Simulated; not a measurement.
## Calculated field gradients at the nuclei for LiBH16O10

The cell is a Materials Project structure (computed, not necessarily an observed phase).

```cif
data_structure
_symmetry_space_group_name_H-M 'P 1'
_symmetry_Int_Tables_number 1
_cell_length_a 6.0172
_cell_length_b 6.4994
_cell_length_c 6.6357
_cell_angle_alpha 118.271
_cell_angle_beta 90.273
_cell_angle_gamma 91.016
_cell_volume 228.49
loop_
_atom_site_label
_atom_site_type_symbol
_atom_site_fract_x
_atom_site_fract_y
_atom_site_fract_z
_atom_site_occupancy
Li1 Li 0.28439 0.32331 0.66317 1
B2 B 0.70794 0.65396 0.33516 1
H3 H 0.55580 0.99557 0.01389 1
H4 H 0.77608 0.31040 0.24992 1
H5 H 0.70707 0.01260 0.54859 1
H6 H 0.78616 0.74763 0.08715 1
H7 H 0.04344 0.55297 0.52977 1
H8 H 0.04510 0.95811 0.44153 1
H9 H 0.04283 0.44698 0.02312 1
H10 H 0.38985 0.54822 0.18446 1
H11 H 0.29899 0.61571 0.51382 1
H12 H 0.29939 0.89196 0.38560 1
H13 H 0.77754 0.97108 0.88027 1
H14 H 0.19514 0.22460 0.97848 1
H15 H 0.22145 0.83641 0.86209 1
H16 H 0.21605 0.98873 0.14063 1
H17 H 0.67874 0.41733 0.83400 1
H18 H 0.67974 0.39082 0.58136 1
O19 O 0.72213 0.00741 0.03232 1
O20 O 0.61351 0.32421 0.67658 1
O21 O 0.26999 0.98697 0.99693 1
O22 O 0.45922 0.66293 0.33221 1
O23 O 0.18810 0.37032 0.96293 1
O24 O 0.19055 0.58512 0.61204 1
O25 O 0.18912 0.01473 0.40737 1
O26 O 0.79562 0.60567 0.10517 1
O27 O 0.78888 0.46757 0.38410 1
O28 O 0.79557 0.87566 0.52133 1
```

Atom numbers follow the list; atoms alike are taken as one site, whose name carries the number of the first.

Computed with an electronic-structure code: DFT, r2SCAN, plane waves and PAW, scalar-relativistic, 500 eV cutoff, Γ-centred 4×4×4 k-points, Fermi–Dirac smearing 0.02 eV.

C_Q = eQV_zz/h, which is 24.18 MHz for Q = 1 b and V_zz = 10²¹ V/m²; η = (V_xx − V_yy)/V_zz.

⁷Li: I = 3/2, Q = -40.10 mb; ¹⁰B: I = 3, Q = 84.59 mb; 2H: I = 1, Q = 2.858 mb; ¹⁷O: I = 5/2, Q = -25.58 mb. Quadrupole moments are those of Pyykkö's year-2017 table.

| site | atoms (order as listed) | first shell | V_zz (10²¹ V/m²) | η | C_Q (MHz) |
| --- | --- | --- | --- | --- | --- |
| Li | 1 | 4 O at 1.96–1.99 Å | 0.029 | 0.42 | -0.028 |
| B | 2 | 4 O at 1.47–1.51 Å | -0.25 | 0.52 | -0.507 |
| H3 | 3 | 1 O at 1.00 Å; also 1 O at 1.72 Å | 2.66 | 0.15 | 0.184 |
| H4 | 4 | 1 O at 0.99 Å; also 1 O at 1.83 Å | 3.19 | 0.09 | 0.221 |
| H5 | 5 | 1 O at 0.99 Å; also 1 O at 1.89 Å | 3.34 | 0.07 | 0.231 |
| H6 | 6 | 1 O at 0.99 Å; also 1 O at 1.93 Å | 3.32 | 0.10 | 0.229 |
| H7 | 7 | 1 O at 1.00 Å; also 1 O at 1.74 Å | 2.73 | 0.13 | 0.188 |
| H8 | 8 | 1 O at 1.00 Å; also 1 O at 1.75 Å | 2.70 | 0.13 | 0.186 |
| H9 | 9 | 1 O at 1.00 Å; also 1 O at 1.76 Å | 2.80 | 0.12 | 0.193 |
| H10 | 10 | 1 O at 0.99 Å; also 1 O at 1.82 Å | 3.10 | 0.09 | 0.215 |
| H11 | 11 | 1 O at 1.01 Å; also 1 O at 1.68 Å | 2.57 | 0.14 | 0.178 |
| H12 | 12 | 1 O at 1.00 Å; also 1 O at 1.68 Å | 2.63 | 0.13 | 0.182 |
| H13 | 13 | 1 O at 0.98 Å; also 1 O at 2.16 Å | 3.61 | 0.10 | 0.249 |
| H14 | 14 | 1 O at 1.00 Å; also 1 O at 1.68 Å | 2.71 | 0.12 | 0.187 |
| H15 | 15 | 1 O at 1.00 Å; also 1 O at 1.70 Å | 2.74 | 0.12 | 0.189 |
| H16 | 16 | 1 O at 1.00 Å; also 1 O at 1.71 Å | 2.69 | 0.11 | 0.186 |
| H17 | 17 | 1 O at 1.00 Å; also 1 O at 1.76 Å | 2.82 | 0.14 | 0.195 |
| H18 | 18 | 1 O at 1.00 Å; also 1 O at 1.73 Å | 2.78 | 0.13 | 0.192 |
| O19 | 19 | 2 H at 0.98–1.00 Å, angle 105°; also 2 H at 1.83–1.93 Å | -12.73 | 0.91 | 7.88 |
| O20 | 20 | 2 H at 1.00 Å, 1 Li at 1.98 Å; also 1 H at 1.89 Å | -12.44 | 0.85 | 7.69 |
| O21 | 21 | 2 H at 1.00 Å, angle 109°; also 2 H at 1.68–1.72 Å | -11.20 | 0.94 | 6.93 |
| O22 | 22 | 1 H at 0.99 Å, 1 B at 1.50 Å; also 2 H at 1.68 Å | 10.74 | 0.86 | -6.65 |
| O23 | 23 | 2 H at 1.00 Å, 1 Li at 1.96 Å; also 1 H at 1.82 Å | -11.80 | 0.92 | 7.30 |
| O24 | 24 | 2 H at 1.00–1.01 Å, 1 Li at 1.98 Å; also 1 H at 1.70 Å | -11.75 | 0.87 | 7.27 |
| O25 | 25 | 2 H at 1.00 Å, 1 Li at 1.99 Å; also 1 H at 1.71 Å | -11.50 | 0.89 | 7.12 |
| O26 | 26 | 1 H at 0.99 Å, 1 B at 1.51 Å, angle 110°; also 2 H at 1.76 Å | 11.43 | 0.91 | -7.07 |
| O27 | 27 | 1 H at 0.99 Å, 1 B at 1.48 Å, angle 113°; also 2 H at 1.73–1.74 Å | 10.93 | 0.89 | -6.76 |
| O28 | 28 | 1 H at 0.99 Å, 1 B at 1.47 Å, angle 114°; also 1 H at 1.75 Å | 11.56 | 0.69 | -7.15 |

At H3, H4, H5, H6, H7 and H8 and others V_zz points along its bond to O (within 2°) in each case.

The largest force is 0.6 eV/Å, so the atoms aren't at the calculated equilibrium and relaxing them would move these values. The lattice is static: at room temperature water may turn and average the couplings of its hydrogen. Where η is near 1 the sign of V_zz means little.

Hardware: 1 thread of Arm Neoverse V1 (aarch64; 8 cores open to the job, memory cap 2.5 GiB, no GPU), a shared host with a load of 0.4 a core. Wall time 3 min, CPU time 3 min, peak memory 1.1 GiB.
